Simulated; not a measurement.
Start of a relaxation, Se put at a bridge Si-Mo site (Si2Mo, I4/mmm (No. 139), (1 1 0) face):

```xyz
13
Lattice="4.5114 0.0000 0.0000 -2.2557 3.9107 0.0000 0.0000 0.0000 25.7672" Properties=species:S:1:pos:R:3 pbc="T T T"
Si    0.0000    1.2901    8.5000
Si    2.2557    2.6206    8.5000
Mo    2.2557    0.0000    8.5000
Si    2.2557    1.2901   10.7557
Si    0.0000    2.6206   10.7557
Mo    0.0000    0.0000   10.7557
Si    0.0000    1.2886   13.0330
Si    2.2557    2.6220   13.0330
Mo    2.2557    0.0000   12.9862
Si    2.2557    1.2720   15.2662
Si    0.0000    2.6387   15.2662
Mo    0.0000    0.0000   15.1701
Se    3.3836   -0.6360   17.5862
```

All numbers below come from an electronic-structure code, DFT PBEsol, scalar-relativistic, plane waves, PAW. Settings: cutoff 420 eV, Γ-centred mesh 9×9×1 on the computed 13-atom cell, Gaussian smearing of 0.10 eV; no spin polarisation. The cell repeats along c with a dipole correction in the vacuum.

Atoms 1, 2, 3, 4, 5, 6 (counted from 1) are held. The cell is fixed. Force threshold 0.03 eV/Å.

```tsv
step	E − E_final (eV)	largest force (eV/Å)
1	1.304	2.409
2	0.853	0.897
3	0.667	0.594
4	0.460	0.723
5	0.287	0.509
6	0.161	0.374
7	0.070	0.283
8	0.020	0.175
9	0.003	0.209
10	0.002	0.202
11	0.000	0.012
12	0.000	0.013
```

**Question.** What is the final structure?

**Answer.**
```yaml
crystal:
  lattice:
    - [4.51144, 0.00000, 0.00000]
    - [-2.25572, 3.91069, 0.00000]
    - [0.00000, 0.00000, 25.76716]
  atoms:
    - { symbol: Si, position: [0.16494, 0.32988, 0.32988] }
    - { symbol: Si, position: [0.83506, 0.67012, 0.32988] }
    - { symbol: Mo, position: [0.50000, 0.00000, 0.32988] }
    - { symbol: Si, position: [0.66494, 0.32988, 0.41742] }
    - { symbol: Si, position: [0.33506, 0.67012, 0.41742] }
    - { symbol: Mo, position: [0.00000, 0.00000, 0.41742] }
    - { symbol: Si, position: [0.16264, 0.32524, 0.50460] }
    - { symbol: Si, position: [0.83742, 0.67482, 0.50459] }
    - { symbol: Mo, position: [0.50002, 0.00000, 0.50540] }
    - { symbol: Si, position: [0.67704, 0.35400, 0.59009] }
    - { symbol: Si, position: [0.32303, 0.64599, 0.59010] }
    - { symbol: Mo, position: [0.00004, 0.00002, 0.59005] }
    - { symbol: Se, position: [0.50021, 0.00013, 0.66474] }
```

The end is the local minimum or symmetric point that this start leads to. The slab is only 6.8 Å thick, so the energy isn't converged with thickness.

Cost: 1 run of about 27 core-minutes, on Intel Xeon Platinum 8375C (Ice Lake) (shared hosts).